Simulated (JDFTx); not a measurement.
# Cu2S (P6_3/mmc) in JDFTx: reference runs

Aim: a first look at Cu2S with PBEsol, on the cell as given.

Everything below comes from runs of JDFTx 1.7.0 (patched build). Logs are shortened: lines on timing, memory, paths and dates and some standing lists are left out, and cuts for length are marked. The log counts tension as positive stress, the text compression.

### 1 Starting point

The structure is hexagonal, space group P6_3/mmc (No. 194). Conventional cell: a = 4.249 Å, b = 4.249 Å, c = 5.365 Å, α = 90.00°, β = 90.00°, γ = 120.00°. Around Cu (site symmetry -6m2) lie 5 Cu at 2.45 to 2.68 Å and 3 S at 2.45 Å. Cu (site symmetry -6m2) is surrounded by 5 S at 2.45 to 2.68 Å and 3 Cu at 2.45 Å. Around S (site symmetry -6m2) lie 8 Cu at 2.45 to 2.68 Å.

The cell comes from a database or a generator and needn't be the stable form of this composition.

### 2 Single point, PBEsol

File Cu2S.in:

```
lattice \
    8.0293369358    -4.0146684678     0.0000000000 \
    0.0000000000     6.9536097619     0.0000000000 \
    0.0000000000     0.0000000000    10.1384921525
coords-type Lattice
ion Cu     0.0000000000     0.0000000000     0.2500000000 1
ion Cu     0.6666666667     0.3333333333     0.2500000000 1
ion Cu     0.3333333333     0.6666666667     0.7500000000 1
ion Cu     0.0000000000     0.0000000000     0.7500000000 1
ion S      0.3333333333     0.6666666667     0.2500000000 1
ion S      0.6666666667     0.3333333333     0.7500000000 1

ion-species pseudo/Cu.upf
ion-species pseudo/S.upf
elec-cutoff 46 368
elec-ex-corr gga-PBEsol
kpoint-folding 7 7 5
elec-smearing Fermi 0.0018374661
elec-n-bands 55
electronic-SCF nIterations 100 energyDiffThreshold 1e-09
electronic-minimize nIterations 30 energyDiffThreshold 1e-7
converge-empty-states yes
forces-output-coords Cartesian

dump-name run.$VAR
dump End Ecomponents EigStats BandEigs Kpoints Forces Stress
```

Potentials or basis: PseudoDojo-SR-PBEsol-0.4.1-standard with smoothed tails.

Command:

```console
jdftx -c 1 -i Cu2S.in -o Cu2S.out
```

Standard output:

```text
*************** JDFTx 1.7.0 (patched build) ***************

Input parsed successfully to the following command list (including defaults):
[... the input with its defaults ...]

---------- Setting up symmetries ----------

Found 24 point-group symmetries of the bravais lattice
Found 24 space-group symmetries with basis
Applied RMS atom displacement 3.78507e-10 bohrs to make symmetries exact.

---------- Initializing the Grid ----------
R =
[      8.02934     -4.01467            0  ]
[            0      6.95361            0  ]
[            0            0      10.1385  ]
unit cell volume = 566.061
G =
[   0.782529   0.451793         -0  ]
[          0   0.903586          0  ]
[          0         -0   0.619736  ]
Minimum fftbox size, Smin = [  72  72  88  ]
Chosen fftbox size, S = [  72  72  90  ]

---------- Initializing tighter grid for wavefunction operations ----------
R =
[      8.02934     -4.01467            0  ]
[            0      6.95361            0  ]
[            0            0      10.1385  ]
unit cell volume = 566.061
G =
[   0.782529   0.451793         -0  ]
[          0   0.903586          0  ]
[          0         -0   0.619736  ]
Minimum fftbox size, Smin = [  52  52  64  ]
Chosen fftbox size, S = [  54  54  64  ]

---------- Exchange Correlation functional ----------
Initalized PBEsol GGA exchange.
Initalized PBEsol GGA correlation.

---------- Setting up pseudopotentials ----------
Width of ionic core gaussian charges (only for fluid interactions / plotting) set to 0

Reading pseudopotential file 'pseudo/Cu.upf':
  'Cu' pseudopotential, 'PBESOL' functional
  Generated using ONCVPSP code by D. R. Hamann
  19 valence electrons, 4 orbitals, 6 projectors, 1001 radial grid points, with lMax = 2
    3S    l: 0   occupation:  2.0   eigenvalue: -4.204292
    3P    l: 1   occupation:  6.0   eigenvalue: -2.645923
    3D    l: 2   occupation: 10.0   eigenvalue: -0.185942
    4S    l: 0   occupation:  1.0   eigenvalue: -0.169360
  Core radius for overlap checks: 1.70 bohrs.

Reading pseudopotential file 'pseudo/S.upf':
  'S' pseudopotential, 'PBESOL' functional
  Generated using ONCVPSP code by D. R. Hamann
  6 valence electrons, 2 orbitals, 6 projectors, 1001 radial grid points, with lMax = 2
    3S    l: 0   occupation:  2.0   eigenvalue: -0.631879
    3P    l: 1   occupation:  4.0   eigenvalue: -0.256451
  Core radius for overlap checks: 1.58 bohrs.

Initialized 2 species with 6 total atoms.

Folded 1 k-points by 7x7x5 to 245 k-points.

[... 24 lines left out ...]
[... 11 lines of inner loops ...]
LCAOMinimize: Iter:   6  F: -762.0517864765516833  |grad|_K:  1.973e-06  alpha:  6.347e-01  linmin:  5.454e-05  cgtest:  1.069e-03
	FillingsUpdate:  mu: +0.517936636  nElectrons: 88.000000
LCAOMinimize: Iter:   7  F: -762.0517865367668264  |grad|_K:  2.750e-07  alpha:  4.260e-01  linmin: -2.986e-05  cgtest:  3.898e-03
LCAOMinimize: Converged (|Delta F|<1.000000e-06 for 2 iters).

-------- Electronic minimization -----------
Will mix electronic density at each iteration.
	FillingsUpdate:  mu: +0.517936636  nElectrons: 88.000000
	FillingsUpdate:  mu: +0.504288290  nElectrons: 88.000000
SCF: Cycle:  0   F: -762.252072286854172   dF: -2.003e-01   |Residual|: 1.781e-01   |deigs|: 8.290e-02
	FillingsUpdate:  mu: +0.489853600  nElectrons: 88.000000
SCF: Cycle:  1   F: -762.280908935996990   dF: -2.884e-02   |Residual|: 6.962e-02   |deigs|: 1.995e-02
	FillingsUpdate:  mu: +0.490880512  nElectrons: 88.000000
SCF: Cycle:  2   F: -762.284301811341720   dF: -3.393e-03   |Residual|: 3.503e-02   |deigs|: 6.228e-03
	FillingsUpdate:  mu: +0.489554111  nElectrons: 88.000000
SCF: Cycle:  3   F: -762.285082990718706   dF: -7.812e-04   |Residual|: 1.454e-02   |deigs|: 3.426e-03
	FillingsUpdate:  mu: +0.489390591  nElectrons: 88.000000
SCF: Cycle:  4   F: -762.285256651490840   dF: -1.737e-04   |Residual|: 5.935e-03   |deigs|: 1.286e-03
	FillingsUpdate:  mu: +0.489639979  nElectrons: 88.000000
SCF: Cycle:  5   F: -762.285271866648372   dF: -1.522e-05   |Residual|: 1.543e-03   |deigs|: 4.256e-04
	FillingsUpdate:  mu: +0.489641193  nElectrons: 88.000000
SCF: Cycle:  6   F: -762.285273215361485   dF: -1.349e-06   |Residual|: 3.814e-04   |deigs|: 3.590e-05
	FillingsUpdate:  mu: +0.489631621  nElectrons: 88.000000
SCF: Cycle:  7   F: -762.285273703857342   dF: -4.885e-07   |Residual|: 1.160e-04   |deigs|: 3.683e-05
	FillingsUpdate:  mu: +0.489626949  nElectrons: 88.000000
SCF: Cycle:  8   F: -762.285273895677392   dF: -1.918e-07   |Residual|: 3.952e-05   |deigs|: 2.158e-05
	FillingsUpdate:  mu: +0.489627627  nElectrons: 88.000000
SCF: Cycle:  9   F: -762.285273976087296   dF: -8.041e-08   |Residual|: 2.315e-05   |deigs|: 1.574e-05
	FillingsUpdate:  mu: +0.489626897  nElectrons: 88.000000
SCF: Cycle: 10   F: -762.285274011106708   dF: -3.502e-08   |Residual|: 1.201e-05   |deigs|: 1.453e-05
	FillingsUpdate:  mu: +0.489626598  nElectrons: 88.000000
SCF: Cycle: 11   F: -762.285274026910088   dF: -1.580e-08   |Residual|: 7.623e-06   |deigs|: 1.432e-05
	FillingsUpdate:  mu: +0.489626205  nElectrons: 88.000000
SCF: Cycle: 12   F: -762.285274033939686   dF: -7.030e-09   |Residual|: 3.856e-06   |deigs|: 1.340e-05
	FillingsUpdate:  mu: +0.489626316  nElectrons: 88.000000
SCF: Cycle: 13   F: -762.285274037151112   dF: -3.211e-09   |Residual|: 3.951e-06   |deigs|: 1.329e-05
	FillingsUpdate:  mu: +0.489626120  nElectrons: 88.000000
SCF: Cycle: 14   F: -762.285274038500120   dF: -1.349e-09   |Residual|: 1.146e-06   |deigs|: 1.506e-05
	FillingsUpdate:  mu: +0.489626149  nElectrons: 88.000000
SCF: Cycle: 15   F: -762.285274039035812   dF: -5.357e-10   |Residual|: 2.443e-06   |deigs|: 1.102e-05
	FillingsUpdate:  mu: +0.489626102  nElectrons: 88.000000
SCF: Cycle: 16   F: -762.285274039282058   dF: -2.462e-10   |Residual|: 1.452e-06   |deigs|: 9.209e-06
SCF: Converged (|Delta E|<1.000000e-09 for 2 iters).

Setting wave functions to eigenvectors of Hamiltonian
Converging empty states (this may take a while): |deigs|: 2.224e-04

# Stress tensor in Cartesian coordinates [Eh/a0^3]:
[  0.000187897            0            0  ]
[            0  0.000187897            0  ]
[            0            0  0.000143907  ]

# Ionic positions in lattice coordinates:
ion Cu   0.000000000000000   0.000000000000000   0.250000000000000 1
ion Cu   0.666666666666667   0.333333333333333   0.250000000000000 1
ion Cu   0.333333333333333   0.666666666666667   0.750000000000000 1
ion Cu   0.000000000000000   0.000000000000000   0.750000000000000 1
ion S   0.333333333333333   0.666666666666667   0.250000000000000 1
ion S   0.666666666666667   0.333333333333333   0.750000000000000 1

# Forces in Cartesian coordinates:
force Cu  -0.000000000000000   0.000000000000000   0.000000000000000 1
force Cu  -0.000000000000000  -0.000000000000000   0.000000000000000 1
force Cu   0.000000000000000  -0.000000000000000   0.000000000000000 1
force Cu   0.000000000000000  -0.000000000000000   0.000000000000000 1
force S  -0.000000000000000  -0.000000000000000   0.000000000000000 1
force S   0.000000000000000   0.000000000000000   0.000000000000000 1

# Energy components:
   Eewald =     -440.6284162320316682
       EH =      282.7981975828440113
     Eloc =     -748.4878500141423956
      Enl =     -131.2517690129092216
      Exc =      -98.8279448471986797
 Exc_core =       17.5636573009303696
       KE =      356.5491585851782474
-------------------------------------
     Etot =     -762.2849666373294895
       TS =        0.0003074019525908
-------------------------------------
        F =     -762.2852740392820579

IonicMinimize: Iter:   0  F: -762.285274039282058  |grad|_K:  9.807e-37
IonicMinimize: Converged (|grad|_K<1.000000e-04).

#--- Lowdin population analysis ---
# oxidation-state Cu +0.448 +0.547 +0.547 +0.448
# oxidation-state S -0.689 -0.689

Dumping 'run.eigStats' ...
	eMin: -3.641070 at state 0 ( [ +0.000000 +0.000000 +0.000000 ] spin 0 )
	HOMO: +0.488191 at state 1 ( [ +0.000000 +0.000000 +0.200000 ] spin 0 )
	mu  : +0.489626
	LUMO: +0.489781 at state 0 ( [ +0.000000 +0.000000 +0.000000 ] spin 0 )
	eMax: +0.882343 at state 6 ( [ +0.000000 +0.285714 +0.000000 ] spin 0 )
	HOMO-LUMO gap: +0.001590
	Optical gap  : +0.002487 at state 1 ( [ +0.000000 +0.000000 +0.200000 ] spin 0 )
Done!
[note: the Lowdin charges miss the electrons that lie outside the files' atomic orbitals]
```

Run time: 25 min. Hardware: 1 thread of Intel Xeon at 2.50GHz (Skylake/Cascade Lake), shared host; peak memory 0.62 GiB.

Results:

* Free energy: -20742.8390 eV
* Pressure: -5.1 GPa
* Band gap on the k mesh: none (metal or under the smearing width)

Stress tensor (GPa, compression positive):
```
-5.53  0.00  0.00
 0.00 -5.53  0.00
 0.00  0.00 -4.23
```

Caveat: the run has no spin polarisation.
